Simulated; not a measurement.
Sc2SO2: settings compared

The command:

```bash
dft run input.yaml --threads 1 --pin off --max-ram 2560MiB --backend cpu --events-out ev --progress --plain --runs-dir out
```

Input:

```yaml
crystal:
  lattice:
    - [1.777665, 3.079002, 0.0]
    - [-1.777665, 3.079002, 0.0]
    - [0.0, 0.0, 12.646087]
  atoms:
    - { symbol: O, position: [0.3333, 0.3334, 0.0661] }
    - { symbol: O, position: [0.6666, 0.6667, 0.5661] }
    - { symbol: O, position: [0.3333, 0.3334, 0.4339] }
    - { symbol: O, position: [0.6667, 0.6667, 0.9339] }
    - { symbol: S, position: [0.0, 0.0, 0.25] }
    - { symbol: S, position: [0.0, 0.0, 0.75] }
    - { symbol: Sc, position: [0.3333, 0.3334, 0.89298] }
    - { symbol: Sc, position: [0.6666, 0.6667, 0.39298] }
    - { symbol: Sc, position: [0.3333, 0.3334, 0.60702] }
    - { symbol: Sc, position: [0.6667, 0.6667, 0.10702] }
  symmetry: { tolerance: 0.0003 }
kpoints:
  mp_grid: { grid: [6, 6, 2], shift: [0, 0, 0] }
magnetization:
  spin_polarized: false
scf:
  occupations: { method: cold, width: 0.0161 }
hamiltonian:
  pseudopotentials: { kind: paw }
  xc: r2scan
basis:
  ecutwfc: 500
output:
  forces: true
  stress: true
  eigenvalues: true
```

Origin of the cell: a database entry, scaled a little.

Output of this run (shortened):

```
Warning: the atoms were moved onto the symmetric positions of the space group found under crystal.symmetry.tolerance 3.0e-4 (fractional; no operation is sought that the atoms, as they stand i […]
Pseudopotentials: kind: paw
Pseudopotential: O, paw, valence charge 6, recommended cutoff 500 eV (meta_gga), O.paw
Pseudopotential: S, paw, valence charge 6, recommended cutoff 500 eV (meta_gga), S.paw
Pseudopotential: Sc, paw, valence charge 11, recommended cutoff 500 eV (meta_gga), Sc.paw
Functional definition: r2SCAN
  exchange = r2scan_x(k0 = k0, k1 = k1, a1 = a1)
  correlation = r2scan_c
Crystal: 10 atoms, lattice volume = 138.435 Å³
Basis set: ecut = 500 eV, 3539 PW (Γ), exchange–correlation on 108×108×384 points (64 copies of the dense FFT grid, shifted against one another)
Bands: 50, of which v1, the nominal top of the filled ones, is band 40 counted from 1 (39 counted from 0)
[… 12 lines left out …]
Initial density: superposition of atomic densities (neutral atoms: chi_scale 0, normalization atom), corrected by the library's trained network
Functional: x = r2scan, c = r2scan; τ floored in thin density (d = 2e-4 eV/Å³)
SCF iter   1: F=—  HF=-12671.139569 eV  Δρ=1.54e-2  dr2=3.85e-1  dr2_τ=3.51e-1
SCF iter   2: F=—  HF=-12671.339495 eV  S|Δr|=    0.00e0  Δρ=6.13e-3  dr2=2.57e-2  dr2_τ=1.09e-2  defer=50
SCF iter   3: F=—  HF=-12671.337302 eV  S|Δr|=    0.00e0  Δρ=2.48e-3  dr2=5.43e-3  dr2_τ=5.76e-4  defer=36
SCF iter   4: F=—  HF=-12671.337489 eV  S|Δr|=    0.00e0  Δρ=7.01e-4  dr2=3.19e-4  dr2_τ=8.34e-5  defer=36
SCF iter   5: F=—  HF=-12671.337598 eV  S|Δr|=    0.00e0  Δρ=1.17e-4  dr2=1.93e-5  dr2_τ=1.37e-6  defer=36
SCF iter   6: F=—  HF=-12671.337605 eV  S|Δr|=    0.00e0  Δρ=4.56e-5  dr2=3.37e-6  dr2_τ=1.68e-7  defer=36
SCF iter   7: F=—  HF=-12671.337604 eV  S|Δr|=    0.00e0  Δρ=1.00e-5  dr2=1.74e-7  dr2_τ=3.73e-9  defer=36
SCF iter   8: F=-12671.337604 eV  HF=-12671.337604 eV  S|Δr|=    0.00e0  Δρ=1.70e-6  dr2=4.45e-9  dr2_τ=4.31e-10
SCF 1 converged in 8 iterations: F = -12671.337604 eV  dr2 = 4.45e-9
SCF converged after 8 iterations
Stability not checked: this state was not tested for a lower state beside it, because cold or Methfessel-Paxton smearing, or corrected tetrahedra, fill the levels in a way that the test cannot read (fill_not_monotonic; […]
Free energy (F): -12671.337604 eV
Harris-Foulkes:  -12671.337604 eV  (|F-HF|=2.35e-9)
Internal energy: -12671.337604 eV  (E = F + TS)
E sigma→0 (E₀):  -12671.337604 eV
Fermi energy:    10.586449 eV
--- Per-component energies (eV) ---
  E_band       = -647.957605
  E_kinetic    = 1973.515222
  E_local      = -4947.252908  (includes V_loc(G=0)·N_el)
  E_nonlocal   = 554.826884
  E_hartree    = 1763.312688
  E_xc         = -890.304237
  E_vxc        = -1195.052336  (∫ρ·V_xc dr)
  E_paw        = -5709.083837  (= ΣΔE_a)
  E_vpaw       = -634.242526  (= ΣTr[D̂ρ^β])
  E_aug_tail   = 0.004128  (compensation charges beyond the density's cutoff)
  E_vtau       = 73.618991  (kinetic-family band-sum trace: ∫τ·v_τ [+ j·A + Jᵃ·Aᵃ] dr)
  E_ewald      = -5415.054281
  E_core_change = -1.301265  (= ΣΔE_core)
  E_smearing   = -0.000000  (= −TS)
  Σ components = -12671.337604   (vs F -12671.337604, Δ=0.00e0)
--- Forces (eV/Å), atoms counted from 1 ---
[… 5 lines left out …]
  atom   6  S      0.000000     0.000000     0.000000
  atom   7  Sc     0.000000     0.000000     0.191421
  atom   8  Sc     0.000000     0.000000     0.191421
  atom   9  Sc     0.000000     0.000000    -0.191421
  atom  10  Sc    -0.000000     0.000000    -0.191421
  max |Σ_I F_I| component: 2.78e-17 eV/Å
--- Stress (GPa, compression-positive) ---
       -3.754629       0.000000       0.000000
        0.000000      -3.754629       0.000000
        0.000000       0.000000      -3.647040
  P = ⅓ Tr σ = -3.7188 GPa (-37.188 kbar)
```

The same input was run again with these changes:

1. `scf.occupations.method` cold → gaussian; `scf.occupations.width` 0.0161 → 0.3; `scf.mixing.preconditioner` default → kerker
2. `hamiltonian.hubbard` default → { sites: [{ species: Sc, l: d, u_eff: 1.0 }], double_counting: fll }; `hamiltonian.xc` r2scan → lda
3. `scf.mixing.preconditioner` default → local_kerker; `kpoints.mp_grid.grid` [6, 6, 2] → [2, 2, 1]
4. `crystal.atoms` misspelt as ATOMS; `scf.max_iter` default → 80

| run | end | SCF iterations | P (GPa) | max force component (eV/Å) | moment (μB) | ΔE(σ→0) (meV/atom) |
| --- | --- | --- | --- | --- | --- | --- |
| base | converged | 8 | -3.72 | 0.191 | – | 0 |
| 1 | converged | 8 | -3.72 | 0.191 | – | 0.00 |
| 2 | converged | 9 | -9.43 | 0.338 | – | – |
| 3 | converged | 7 | -1.19 | 0.093 | – | 118.43 |
| 4 | input refused | 0 | – | – | – | – |

Energies are compared only where functional, datasets, charge and starting cell are the same.

Not properties of the system: run 3 (too coarse or loose: `kpoints.mp_grid.grid` = [2, 2, 1]).

Run 1: wide smearing.

The base run ran for 8.7 s of wall time on 1 CPU thread(s) of a shared host, from the program's own first density.
